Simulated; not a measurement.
The system is Ta2C.

```xyz
3
Lattice="3.1059 0.0000 0.0000 -1.5530 2.6898 0.0000 0.0000 0.0000 4.9464" Properties=species:S:1:pos:R:3 pbc="T T T"
Ta    1.5530    0.8966    3.6999
Ta    0.0000    1.7932    1.2465
C     0.0000    0.0000    0.0000
```

Base run:

```yaml
Program: an electronic-structure code
Functional: PBEsol
Potentials_or_basis: all-electron LAPW, scalar-relativistic
Cutoff: 316 eV (chosen from the basis error)
Basis_error_allowed: 0.002 eV/atom
k_mesh: 10 × 10 × 6
Occupations: fermi-dirac, width 0.05 eV
Spin: no spin polarisation
```

Its results: pressure -3.2 GPa.

**Question.** The run is repeated on the same cell with these changes: functional from PBEsol to LDA. What comes out?

**Answer.** Pressure -8.4 GPa.

LDA binds more tightly than PBEsol, so the same cell stands under less pressure.

Wall-clock times with 3 atoms in the input: LDA band structure, 31 s; PBEsol band structure, 34 s. They ran on 2 threads of Arm Neoverse V2. Each time covers all that its run computed. The hosts were shared, and the program was a development build.
